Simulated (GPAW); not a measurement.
GaSe in GPAW: convergence with density grid spacing (A)

Crystal: GaSe.

```
Se Ga
1.0
     3.74200    0.00000    0.00000
    -1.87100    3.24067    0.00000
     0.00000    0.00000   15.91900
Se Ga
4 4
Direct
  0.66667 0.33333 0.40000
  0.33333 0.66667 0.90000
  0.66667 0.33333 0.10000
  0.33333 0.66667 0.60000
  0.66667 0.33333 0.82300
  0.33333 0.66667 0.32300
  0.66667 0.33333 0.67700
  0.33333 0.66667 0.17700
```

* Program: GPAW 26.7.0
* Task: convergence study
* Functional: r2SCAN
* Potentials or basis: GPAW PAW data sets (gpaw-data 1.2.1)
* Cutoff: 600 eV
* Basis: pw
* Grid spacing: 0.24 Å
* k mesh: 5 × 5 × 1
* Occupations: fermi-dirac, width 0.05 eV
* Spin: no spin polarisation

These are the settings of the first run; the series varies density grid spacing (A), with any setting tied to it.

Hardware: 1 thread of Arm Neoverse V2 (shared host).

```csv
density grid spacing (A),"energy less the tightest run, at zero smearing (meV/atom)",SCF cycles,CPU time (s),peak memory (GiB)
0.24,-0.67,13,34,0.28
0.2,0.13,13,47,0.3
0.17,0.05,13,92,0.34
0.15,0.04,13,88,0.36
0.13,0.02,13,170,0.43
0.11,0.01,13,300,0.56
0.09,0.00,13,440,0.82
```

Against the tightest run, the energy stays within 1 meV/atom from 0.24 on. The tightest run that finished is the yardstick and may itself not be fully converged.

Caveat, for the tightest run too: the k mesh is coarse.
